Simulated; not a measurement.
# TaSe2 (P-3m1): relaxation of cell and atoms with revPBE+D3(BJ)

Aim: the relaxation of cell and atoms of TaSe2 with revPBE+D3(BJ).

All numbers are computed with an electronic-structure code; they aren't measurements. Logs are shortened: lines on timing, memory, paths and dates and some standing lists are left out, and cuts for length are marked.

## 1. The crystal as given

Symmetry: P-3m1, No. 164, trigonal system. Conventional cell: a = 3.510 Å, b = 3.510 Å, c = 6.600 Å, α = 90.00°, β = 90.00°, γ = 120.00°. Ta (site symmetry -3m) is surrounded by 6 Se at 2.60 Å. Around Se (site symmetry 3m) lie 3 Ta at 2.60 Å.

The cell is a database's computed one.

## 2. Relaxation of cell and atoms, revPBE+D3(BJ)

input.yaml

```yaml
crystal:
  lattice:
    - [3.5098476785, 0.0, 0.0]
    - [-1.7549238393, 3.039617253, 0.0]
    - [0.0, 0.0, 6.59959885]
  atoms:
    - { symbol: Ta, position: [0.0, 0.0, 0.0] }
    - { symbol: Se, position: [0.3333333333, 0.6666666667, 0.24660727] }
    - { symbol: Se, position: [0.6666666667, 0.3333333333, 0.75339273] }
hamiltonian:
  xc: revpbe
  pseudopotentials: { kind: paw }
  dispersion: d3bj
kpoints:
  mp_grid: { grid: [9, 9, 4] }
scf:
  occupations: { method: fermi_dirac, width: 0.05 }
output:
  forces: true
  stress: true
  write_density: true
  write_potential: true
  elf: true
  volumetric_format: npy
relax:
  f_tol: 0.01
  max_steps: 40
  cell: { stress_tol: 0.05 }
```

Potentials or basis: built-in PAW.

Launch:

```sh
$ dft run input.yaml --threads 2 --pin off --max-ram 5120MiB --backend cpu --events-out ev --progress --plain --runs-dir out
```

Output:

```text
Warning: RAYON_NUM_THREADS=2 ignored (pool sized by the plan → 2); use --threads N
Engine: dft, aarch64-unknown-linux-gnu
Pseudopotentials: kind: paw
Pseudopotential: Ta, paw, valence charge 13, recommended cutoff 420 eV (normal), Ta.paw
Pseudopotential: Se, paw, valence charge 16, recommended cutoff 420 eV (normal), Se.paw
Functional definition: revPBE
  parameter kappa = 1.245
  parameter beta = 0.06672455060314922
  exchange = pbe_x(kappa = kappa, mu = beta*pi^2/3)
  correlation = pbe_c(beta = beta)
Crystal: 3 atoms, lattice volume = 70.408 Å³
Basis set: ecut = 420 eV, 1349 PW (Γ), exchange–correlation on 48×48×90 points (8 copies of the dense FFT grid, shifted against one another)
Bands: 27, of which v1, the nominal top of the filled ones, is band 23 counted from 1 (22 counted from 0)
Symmetry: 12 space group operations
Space group: P-3m1 (ITA 164), of the structure as read, at distance tolerance 4.1e-5 Å
k-points: 43 of 324
Non-local potential: Ta, projectors of the file, l = 0: 3, l = 1: 2, l = 2: 2, l = 3: 1
Non-local potential: Se, projectors of the file, l = 0: 2, l = 1: 2, l = 2: 3, l = 3: 1
PAW form: soft (Blöchl's): semilocal exchange-correlation on the pseudo side does not see the compensation charge
PAW frozen core: Ta, regenerated for the run's functional, and the local potential with it (the file was generated under x = pbe(κ = 0.804, μ = 0.2195149727645171), c = pbe(β = 0.06672455060314922))
PAW frozen core: Se, regenerated for the run's functional, and the local potential with it (the file was generated under x = pbe(κ = 0.804, μ = 0.2195149727645171), c = pbe(β = 0.06672455060314922))
PAW one-centre angular grid: Ta, 590 points (default); XC on 64 Gauss nodes
PAW one-centre angular grid: Se, 590 points (default); XC on 64 Gauss nodes
Initial density: superposition of atomic densities (neutral atoms: chi_scale 0, normalization atom), corrected by the library's trained network
Initial wavefunctions: pseudopotential atomic-orbital guess
Functional: x = revpbe(κ = 1.245, μ = 0.2195149727645171), c = pbe(β = 0.06672455060314922)
SCF iter   1: F=—  HF=-20892.644851 eV  |F-HF|=—  |Δ(HF+E_count)|=         —  Δρ=2.41e-3  dr2=3.94e-3  ethr=1.77e-3  ⟨swp⟩=5.9  Hψ=4829  notcnv=0
preconditioner: auto → LDOS  [metal: Δε(μ)=0.023 eV  Ē_g=8.261 eV  σ=0.050 eV  W_gap=0.11  n_scr=22 (ndim 8)  ℏωp=18.2 eV  f_vac=0.097  D(μ)=2.13/eV (n_scr^D=22)  β→1.0]
SCF iter   2: F=—  HF=-20892.646154 eV  |F-HF|=—  |Δ(HF+E_count)|=   1.30e-3  Δρ=7.68e-4  dr2=4.42e-4  ethr=8.75e-6  ⟨swp⟩=2.3  Hψ=2716  notcnv=0
SCF iter   3: F=—  HF=-20892.646145 eV  |F-HF|=—  |Δ(HF+E_count)|=   8.71e-6  Δρ=2.90e-4  dr2=1.37e-4  ethr=9.83e-7  ⟨swp⟩=2.0  Hψ=2089  notcnv=0
SCF iter   4: F=—  HF=-20892.646124 eV  |F-HF|=—  |Δ(HF+E_count)|=   2.08e-5  Δρ=1.52e-4  dr2=3.02e-5  ethr=3.05e-7  ⟨swp⟩=2.9  Hψ=2137  notcnv=0
SCF iter   5: F=—  HF=-20892.646113 eV  |F-HF|=—  |Δ(HF+E_count)|=   1.11e-5  Δρ=3.53e-5  dr2=1.70e-6  ethr=6.70e-8  ⟨swp⟩=1.8  Hψ=1295  notcnv=0
SCF iter   6: F=-20892.646113 eV  HF=-20892.646113 eV  |F-HF|=2.70e-8  |Δ(HF+E_count)|=   4.11e-7  Δρ=6.34e-6  dr2=4.94e-8  ethr=2.22e-10  ⟨swp⟩=7.0  Hψ=8097  notcnv=0
SCF 1 converged in 6 iterations: F = -20892.646113 eV  dr2 = 4.94e-8
relax step   1: F+E_penalty+E_count = -20892.64611264 eV  Δ(F+E_penalty+E_count) = +0.000e0 eV  max|allowed force component| = 3.826e-1 eV/Å  Δτ_max = 0.0000 Å  P = -2.703 GPa  Ω = 70.408 Å³  (6 SCF iters, dr2 threshold 1.00e-7 eV, accepted)
Crystal: 3 atoms, lattice volume = 61.443 Å³
Basis set: ecut = 420 eV, 1209 PW (Γ), exchange–correlation on 48×48×90 points (8 copies of the dense FFT grid, shifted against one another)
Initial density: handed on by an earlier stage of this run
Initial wavefunctions: those handed on with the density
SCF iter   1: F=—  HF=-20893.093800 eV  |F-HF|=—  |Δ(HF+E_count)|=         —  Δρ=2.82e-2  dr2=2.16e0  ethr=3.10e-3  ⟨swp⟩=5.2  Hψ=4361  notcnv=0
preconditioner: auto → LDOS  [metal: Δε(μ)=0.009 eV  Ē_g=8.258 eV  σ=0.050 eV  W_gap=0.05  n_scr=22 (ndim 8)  ℏωp=19.5 eV  f_vac=0.011  D(μ)=1.61/eV (n_scr^D=10)  β→1.0]
SCF iter   2: F=—  HF=-20892.911285 eV  |F-HF|=—  |Δ(HF+E_count)|=   1.83e-1  Δρ=1.80e-2  dr2=7.57e-1  ethr=3.10e-3  ⟨swp⟩=3.0  Hψ=2144  notcnv=0  defer=1
SCF iter   3: F=—  HF=-20892.775460 eV  |F-HF|=—  |Δ(HF+E_count)|=   1.36e-1  Δρ=2.68e-3  dr2=5.54e-3  ethr=1.68e-3  ⟨swp⟩=2.1  Hψ=1642  notcnv=0  defer=1
[... 33 lines left out ...]
SCF iter   2: F=—  HF=-20892.836158 eV  |F-HF|=—  |Δ(HF+E_count)|=   1.58e-4  Δρ=6.29e-4  dr2=9.97e-4  ethr=4.67e-6  ⟨swp⟩=2.0  Hψ=1441  notcnv=0
SCF iter   3: F=—  HF=-20892.836011 eV  |F-HF|=—  |Δ(HF+E_count)|=   1.48e-4  Δρ=8.27e-5  dr2=9.82e-6  ethr=2.22e-6  ⟨swp⟩=2.0  Hψ=1430  notcnv=0
SCF iter   4: F=—  HF=-20892.835993 eV  |F-HF|=—  |Δ(HF+E_count)|=   1.78e-5  Δρ=2.61e-5  dr2=4.01e-7  ethr=2.18e-8  ⟨swp⟩=2.1  Hψ=1564  notcnv=0
SCF iter   5: F=-20892.835993 eV  HF=-20892.835993 eV  |F-HF|=6.18e-8  |Δ(HF+E_count)|=   2.31e-8  Δρ=5.28e-6  dr2=2.06e-8  ethr=6.67e-10  ⟨swp⟩=9.5  Hψ=10229  notcnv=0
SCF 5 converged in 5 iterations: F = -20892.835993 eV  dr2 = 2.06e-8
  Residual-converged pass: ⟨swp⟩=1.1  Hψ=1336  notcnv=0  max |occ|·‖R‖ = 7.0e-9 eV (tolerance 1.0e-8 eV)  dr2=2.06e-8  dr2_onsite=6.83e-8  max |Δocc| = 3.0e-11
relax step   5: F+E_penalty+E_count = -20892.83599287 eV  Δ(F+E_penalty+E_count) = -5.881e-4 eV  max|allowed force component| = 1.374e-3 eV/Å  Δτ_max = 0.0014 Å  P = -0.011 GPa  Ω = 60.615 Å³  energy of the carried Pulay correction = +1.611e-3 eV  (5 SCF iters, dr2 threshold 3.00e-7 eV, accepted)
Initial wavefunctions: pseudopotential atomic-orbital guess (no wavefunctions were taken with the density)
iter 1 solved again at ethr=2.77e-8 eV; its pass at ethr=3.10e-3 eV (dr2=1.25e-5 eV) is discarded
SCF iter   1: F=—  HF=-20892.835031 eV  |F-HF|=—  |Δ(HF+E_count)|=         —  Δρ=1.16e-4  dr2=9.26e-7  ethr=2.77e-8  ⟨swp⟩=3.9  Hψ=8358  notcnv=0
preconditioner: auto → LDOS  [metal: Δε(μ)=0.088 eV  Ē_g=8.555 eV  σ=0.050 eV  W_gap=0.39  n_scr=22 (ndim 8)  ℏωp=19.7 eV  f_vac=0.014  D(μ)=1.31/eV (n_scr^D=2)  β→1.0]
SCF iter   2: F=—  HF=-20892.835018 eV  |F-HF|=—  |Δ(HF+E_count)|=   1.34e-5  Δρ=1.19e-5  dr2=1.02e-7  ethr=2.06e-9  ⟨swp⟩=2.0  Hψ=2129  notcnv=0
SCF iter   3: F=—  HF=-20892.835018 eV  |F-HF|=—  |Δ(HF+E_count)|=   1.58e-7  Δρ=6.57e-6  dr2=4.19e-8  ethr=2.26e-10  ⟨swp⟩=2.0  Hψ=2089  notcnv=0
SCF iter   4: F=—  HF=-20892.835018 eV  |F-HF|=—  |Δ(HF+E_count)|=   1.49e-8  Δρ=1.42e-6  dr2=7.82e-10  ethr=9.31e-11  ⟨swp⟩=2.0  Hψ=2083  notcnv=0
SCF iter   5: F=—  HF=-20892.835018 eV  |F-HF|=—  |Δ(HF+E_count)|=  6.95e-10  Δρ=2.70e-7  dr2=3.89e-11  ethr=1.74e-12  ⟨swp⟩=2.0  Hψ=2088  notcnv=0
SCF iter   6: F=-20892.835018 eV  HF=-20892.835018 eV  |F-HF|=7.28e-12  |Δ(HF+E_count)|=  1.09e-11  Δρ=5.81e-8  dr2=3.31e-12  ethr=1.00e-12  ⟨swp⟩=6.0  Hψ=5351  notcnv=0
SCF 6 converged in 6 iterations: F = -20892.835018 eV  dr2 = 3.31e-12
relax step   6: F+E_penalty+E_count = -20892.83501771 eV  Δ(F+E_penalty+E_count) = +9.752e-4 eV  max|allowed force component| = 1.633e-3 eV/Å  Δτ_max = 0.0000 Å  P = -0.025 GPa  Ω = 60.615 Å³  stress off target by 3.02e-2 GPa  SCF on the basis re-selected at this cell (its energy is not comparable with the rows above)  (6 SCF iters)
basis re-selected at this cell: Δ(F+E_penalty+E_count) = +9.752e-4 eV, ΔP = -0.015 GPa vs the last step (what re-selecting the basis moved, of the pressure what is left beyond the Pulay correction that the steps carried, after the strain that the cell walked since its last selection, with what the two solves' SCF thresholds leave and, on support functions, any second-order correction that the steps lacked; it is no measure of the basis error at this ecutwfc). This SCF's stress stands 3.02e-2 GPa from its target on what of the cell is left free (relax.cell.stress_tol is 5.00e-2 GPa) and its largest allowed force component is 1.63e-3 eV/Å (relax.f_tol is 1.00e-2 eV/Å): within both
SCF converged after 6 iterations
Free energy (F): -20892.835018 eV
Harris-Foulkes:  -20892.835018 eV  (|F-HF|=7.28e-12)
Internal energy: -20892.824009 eV  (E = F + TS)
E sigma→0 (E₀):  -20892.829514 eV
Entropy (-TS):   -0.011008 eV (-3.669 meV/atom)
Fermi energy:    13.349271 eV
--- Per-component energies (eV) ---
  E_band       = -806.498564
  E_kinetic    = 605.682658
  E_local      = -5097.264047  (includes V_loc(G=0)·N_el)
  E_nonlocal   = -1180.042975
  E_hartree    = 2469.599954
  E_xc         = -429.056795
  E_vxc        = -402.620776  (∫ρ·V_xc dr)
  E_paw        = -12235.570650  (= ΣΔE_a)
  E_vpaw       = 328.547707  (= ΣTr[D̂ρ^β])
  E_aug_tail   = -0.000992  (compensation charges beyond the density's cutoff)
  E_ewald      = -5022.996151
  E_disp       = -2.760882  (pairwise vdW)
  E_core_change = -0.414130  (= ΣΔE_core)
  E_smearing   = -0.011008  (= −TS)
  E_closure    = 0.000000  (closes the sum)
  Σ components = -20892.835018   (vs F -20892.835018, Δ=0.00e0)
--- Forces (eV/Å), atoms counted from 1 ---
  atom   1  Ta    -0.00000000     0.00000000     0.00000000
  atom   2  Se     0.00000000    -0.00000000     0.00163292
  atom   3  Se    -0.00000000     0.00000000    -0.00163292
  max |Σ_I F_I| component: 5.26e-31 eV/Å
--- Stress (GPa, compression-positive) ---
       -0.022852       0.000000      -0.000000
        0.000000      -0.022852      -0.000000
       -0.000000      -0.000000      -0.030151
  P = ⅓ Tr σ = -0.0253 GPa (-0.253 kbar)
--- Band table (eV; the first three rows and the last of 43) ---
  k-point 0: bands = ["-55.3470", "-34.5849", "-34.5849", "-34.5834", "-34.5834", "-34.5772", "-34.5766", "-34.5746", "-34.5746", "-34.5743", "-34.5743", "-21.8117", "-21.8008", "-21.8008", "-1.8715", "0.0090", "6.1361", "10.2910", "10.2910", "12.7598", "12.9044", "13.5018", "13.5018", "13.6361", "13.6361", "16.9105", "16.9105"]
  k-point 1: bands = ["-55.3470", "-34.5850", "-34.5850", "-34.5832", "-34.5832", "-34.5771", "-34.5767", "-34.5747", "-34.5747", "-34.5743", "-34.5743", "-21.8119", "-21.8009", "-21.8009", "-1.6711", "-0.3567", "6.8225", "10.3324", "10.3324", "10.9012", "13.3075", "13.3075", "13.6180", "13.6180", "13.9141", "17.2639", "17.2639"]
  k-point 2: bands = ["-55.3470", "-34.5852", "-34.5852", "-34.5831", "-34.5831", "-34.5769", "-34.5769", "-34.5748", "-34.5748", "-34.5742", "-34.5742", "-21.8119", "-21.8009", "-21.8009", "-1.2439", "-0.9321", "8.0169", "9.3007", "10.3766", "10.3766", "13.1309", "13.1309", "13.5994", "13.5994", "14.1690", "17.6279", "17.6279"]
  k-point 42: bands = ["-55.3361", "-34.5860", "-34.5845", "-34.5845", "-34.5826", "-34.5753", "-34.5753", "-34.5736", "-34.5734", "-34.5734", "-34.5731", "-21.9629", "-21.9629", "-21.7549", "0.3781", "0.3781", "8.0308", "8.0308", "8.2585", "9.1859", "10.0453", "10.0453", "14.2982", "14.2982", "14.9978", "18.4971", "18.4971"]
--- Relaxed structure (5 steps of the walk, 5 accepted, 1 SCFs on fresh bases) ---
  F+E_penalty+E_count = -20892.83501771 eV   max|allowed force component| = 1.633e-3 eV/Å   (the final SCF, on the basis selected at the relaxed cell)
  cell:  # Å, volume = 60.6146 Å³
    - [3.4105400041521925, 2.805075387793077e-11, -1.746154130832885e-33]
    - [-1.705270002100389, 2.9536142842048583, -3.285510984094201e-33]
    - [-3.2833096615810936e-33, -9.029101569348006e-33, 6.017285070287634]
  atoms:
    - { symbol: Ta, position: [2.6058874660327954e-34, 3.29124862352933e-34, 8.761762219213303e-20] }
    - { symbol: Se, position: [0.33333333333333337, 0.6666666666666666, 0.27875971891134665] }
    - { symbol: Se, position: [0.6666666666666666, 0.33333333333333337, 0.721240281088653] }
```

Wall time 13 s (2 threads of Arm Neoverse V2, shared host); peak memory 0.4 GiB.

Results:

```
Free energy                            : -20892.8350 eV
Relaxed volume                         : 20.20 Å³/atom
Relaxed cell                           : a = 3.411 Å, b = 3.411 Å, c = 6.017 Å, α = 90.00°, β = 90.00°, γ = 120.00°
Space group after relaxing (to 0.05 Å) : P-3m1 (No. 164)
Energy gained by relaxing              : 63.0 meV/atom
Ionic steps                            : 6
Pressure after relaxing                : 0.0 GPa
Band gap on the k mesh                 : none (metal or under the smearing width)
```

The path:
| step | energy change (eV) | largest force (eV/Å) | volume (Å³) |
| --- | --- | --- | --- |
| 1 | 0.0000 | 0.3826 | 70.41 |
| 2 | -0.1280 | 0.5115 | 61.44 |
| 3 | -0.1876 | 0.1572 | 60.75 |
| 4 | -0.1893 | 0.0723 | 60.34 |
| 5 | -0.1899 | 0.0014 | 60.61 |
| 6 | -0.1889 | 0.0016 | 60.61 |

Final structure:
```cif
data_structure
_symmetry_space_group_name_H-M 'P 1'
_symmetry_Int_Tables_number 1
_cell_length_a 3.4105
_cell_length_b 3.4105
_cell_length_c 6.0173
_cell_angle_alpha 90.000
_cell_angle_beta 90.000
_cell_angle_gamma 120.000
_cell_volume 60.61
loop_
_atom_site_label
_atom_site_type_symbol
_atom_site_fract_x
_atom_site_fract_y
_atom_site_fract_z
_atom_site_occupancy
Ta1 Ta 0.00000 0.00000 0.00000 1
Se1 Se 0.33333 0.66667 0.27876 1
Se2 Se 0.66667 0.33333 0.72124 1
```

Levels at points of the mesh, in eV from the Fermi level:
```tsv
k point	band 19	band 20	band 21	band 22	band 23	band 24	band 25	band 26	band 27
(0.00, 0.00, 0.00)	-3.06	-0.59	-0.44	0.15	0.15	0.29	0.29	3.56	3.56
(0.00, 0.00, -0.50)	-2.97	-2.97	-0.22	-0.22	0.25	0.25	0.82	4.28	4.28
```

Caveat: the plane-wave basis is chosen anew once the cell has moved, so the energies of steps on either side of that aren't comparable; the PAW data sets come from PBE, with cores solved anew for the run's functional, which leaves a small shift of forces and pressure. The run has no spin-orbit coupling, so splittings on Ta are missing.
